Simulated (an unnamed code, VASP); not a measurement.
One calculation of BN, two programs

```
CELL_PARAMETERS angstrom
1.25112 0.72234 3.37293
-1.25112 0.72234 3.37293
0.00000 -1.44467 3.37293
ATOMIC_POSITIONS crystal
N 0.66724 0.66724 0.66724
B 0.00033 0.00033 0.00033
```

The cell is a database's computed one.

Alike in both runs: task relaxation of cell and atoms; functional PBE; k mesh 12 × 12 × 12; occupations fermi-dirac, width 0.05 eV; no spin polarisation.

|  | VASP | unnamed code |
| --- | --- | --- |
| version | VASP 6.6.1 | unnamed code |
| potentials or method | VASP PAW PBE potentials, release 64 (N_GW, B_GW) | unnamed-code PAW |
| plane-wave cutoff (eV) | 680 | 420 |
| valence electrons in the cell | 8 | 8 |

The unnamed code gave:

- gap on the k mesh at the Fermi level, each at its own relaxed structure (eV): 4.39
- relaxed volume (Å³/atom): 11.42
- relaxed cell length with the largest relative difference (Å): 4.424
- energy change over the relaxation (meV/atom): -11

Task: What did VASP give for the same quantities?

Result: gap on the k mesh at the Fermi level, each at its own relaxed structure (eV): 4.49; relaxed volume (Å³/atom): 10.95; relaxed cell length with the largest relative difference (Å): 4.265; energy change over the relaxation (meV/atom): -9.

Caveats: the volume moved by over 15 %; the plane-wave basis is chosen anew once the cell has moved, so the energies of steps on either side of that aren't comparable (unnamed code); the pressure holds a Pulay correction of +0.5 GPa for the finite cutoff (unnamed code). Expect the measured gap to be larger: semilocal functionals such as PBE lack the derivative discontinuity. A k mesh can miss the band edges.

Cost of the runs:

- unnamed code: 67 s of wall time on 2 threads of an Arm Neoverse V1, started by `dft run input.yaml --threads 2 --pin off --max-ram 5632MiB --backend cpu --events-out ev --progress --plain --runs-dir out`.

Each run was timed once on a shared host, so it is rough. The unnamed code's time covers its whole relaxation, of 25 steps. The unnamed code was a development build.
